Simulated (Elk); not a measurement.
## GaSb under changes of volume

One of the cells (29.197 Å³/atom); the others are scaled copies at fixed shape and fractional positions:

```
CELL_PARAMETERS angstrom
0.00000 3.07926 3.07926
3.07926 0.00000 3.07926
3.07926 3.07926 0.00000
ATOMIC_POSITIONS crystal
Sb 0.75000 0.75000 0.75000
Ga 0.00000 0.00000 0.00000
```

- Program: Elk 11.2.3 (patched build)
- Functional: PBEsol
- Potentials or basis: APW+lo converged
- rgkmax: 10
- k mesh: 8 × 8 × 8
- Occupations: fermi-dirac, width 0.05 eV
- Spin: no spin polarisation

```csv
volume (Å³/atom),energy over the lowest point (meV/atom),gap on the mesh (eV)
26.907,?,?
27.480,5.32,0.28
28.052,0.00,0.13
29.197,0.88,none
29.770,6.33,none
30.342,14.74,none
```

Q: What does the run at 26.907 Å³/atom give?

A: Energy over the lowest point 15.16 meV/atom; gap on the mesh 0.43 eV.

Worked out: A Birch-Murnaghan fit of order 3 (a polynomial in V^(-2/3)) to the other rows has its minimum at 28.55 Å³/atom with B0 = V·E''(V) = 51 GPa and B' = 4.0. It gives 15.03 meV/atom at 26.907 Å³/atom, against the run's 15.16.

Energies are extrapolated to zero smearing.

Caveats: some core charge leaks from the spheres; spin-orbit coupling is left out, which moves the levels of the heavy elements (some runs).

A mesh can miss the band edges.

A gap of «none» marks a metal or a gap under the smearing width.

Cost: 6 timed runs behind this (PBEsol equation of state; inputs of 2 atoms) took 62 to 87 s of wall time each (median 69 s), on 4 threads of Intel Xeon Platinum 8488C (Sapphire Rapids). Launch command: `OMP_NUM_THREADS=4 elk`. The hosts were shared with other jobs, which can slow a run.
